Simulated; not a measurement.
TlBr:

```xyz
2
Lattice="3.9800 0.0000 0.0000 0.0000 3.9800 0.0000 0.0000 0.0000 3.9800" Properties=species:S:1:pos:R:3 pbc="T T T"
Tl    0.0000    0.0000    0.0000
Br    1.9900    1.9900    1.9900
```

Base run:

```yaml
Program: an electronic-structure code
Functional: PBEsol
Potentials_or_basis: all-electron PAW datasets made for the crystal
Cutoff: 240 eV (chosen from the basis error)
k_mesh: 6 × 6 × 6
Occupations: fermi-dirac, width 0.05 eV
Spin: no spin polarisation
```

Its results: band gap on the k mesh 1.73 eV, direct; pressure -1.2 GPa.

Problem. The run is repeated on the same cell with these changes: functional from PBEsol to PBE0; cutoff from 240 eV (chosen from the basis error) to 270 eV (chosen from the basis error). What comes out?

Solution. Band gap on the k mesh 3.16 eV, direct; pressure 0.9 GPa.

PBE0 gives the wider gap, since exact exchange removes part of the self-interaction.

Caveats: spin-orbit coupling is left out, which as a rule narrows the gap of such compounds by several tenths of an eV.

A k mesh can miss the band edges.

The runs don't all hold the same shells in valence.

Wall-clock times with 2 atoms in the input: PBEsol single point, 4.1 s on 2 threads of Intel Xeon at 2.5 GHz (Skylake/Cascade Lake); PBE0 single point, 7 min on one thread of Intel Xeon at 2.7 GHz. The times give a sense of scale, and aren't a controlled comparison. The hosts were shared with other jobs. The program was a development build.
